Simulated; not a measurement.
The system is CdCu2GeSe4.

```
Cd Se Ge Cu
1.0
    -2.87410    2.87410    5.52665
     2.87410   -2.87410    5.52665
     2.87410    2.87410   -5.52665
Cd Se Ge Cu
1 4 1 2
Direct
  0.00000 0.00000 0.00000
  0.13680 0.59580 0.00000
  0.86320 0.86320 0.45900
  0.59580 0.13680 0.00000
  0.40420 0.40420 0.54100
  0.50000 0.50000 0.00000
  0.75000 0.25000 0.50000
  0.25000 0.75000 0.50000
```

Base run:

```yaml
Program: an electronic-structure code
Functional: PBE0
Potentials_or_basis: built-in PAW
Cutoff: 420 eV
Density_cutoff: 1680 eV
k_mesh: 4 × 4 × 4
Occupations: fermi-dirac, width 0.05 eV
Spin: no spin polarisation
```

Its results: band gap on the k mesh 1.57 eV, direct; largest force 0.105 eV/Å.

Q: After a change of settings the same cell gave: band gap on the k mesh 0.97 eV, direct; largest force 0.082 eV/Å. Which change was it?
A. functional from PBE0 to HSE06
B. functional from PBE0 to PBEsol; k mesh from 4 × 4 × 4 to 7 × 7 × 7
C. functional from PBE0 to LDA; k mesh from 4 × 4 × 4 to 7 × 7 × 7
D. functional from PBE0 to r2SCAN; cutoff from 420 eV to 500 eV; density cutoff from 1680 eV to 2000 eV; k mesh from 4 × 4 × 4 to 7 × 7 × 7

A: A.

Caveats: the PAW data sets come from PBE, with cores solved anew for the run's functional, which leaves a small shift of forces and pressure.

Not every run made on this cell is shown here.

Timing: 7 timed runs behind this (inputs of 8 atoms) took 47 s to 5.8 min of wall time each (median 73 s), on 2 to 4 threads of various AMD EPYC, Arm Neoverse and Intel Xeon processors, plus one NVIDIA H100 GPU for 2 of the runs. The hosts were shared with other jobs. The program was a development build.
